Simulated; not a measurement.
Crystal: AlN.

```
Al N
1.0
     0.00000    2.18399    2.18399
     2.18399    0.00000    2.18399
     2.18399    2.18399    0.00000
Al N
1 1
Direct
  0.00000 0.00000 0.00000
  0.25000 0.25000 0.25000
```

Measurements of this composition are mostly on another form, of space group No. 186.

Base run:

```yaml
Program: an electronic-structure code
Functional: r2SCAN
Potentials_or_basis: all-electron LAPW, scalar-relativistic
Cutoff: 378 eV (chosen from the basis error)
Basis_error_allowed: 0.001 eV/atom
k_mesh: 10 × 10 × 10
Occupations: fermi-dirac, width 0.05 eV
Spin: no spin polarisation
```

Its results: band gap on the k mesh 3.94 eV, indirect (least direct gap 4.88 eV); pressure 0.3 GPa.

Question: The run is repeated on the same cell with these changes: functional from r2SCAN to PBEsol. What comes out?

Answer: Band gap on the k mesh 3.19 eV, indirect (least direct gap 4.13 eV); pressure 1.2 GPa.

r2SCAN gives the wider gap, since meta-GGAs in the generalised Kohn-Sham scheme recover part of the derivative discontinuity.

Wall time of the runs with 2 atoms in the input: PBEsol band structure, 3.2 s on one thread of AMD EPYC 9R45 (Zen 5); r2SCAN band structure, 11 s on one thread of Arm Neoverse V2. The times give a sense of scale, and aren't a controlled comparison. The hosts were shared with other jobs. The program was a development build.
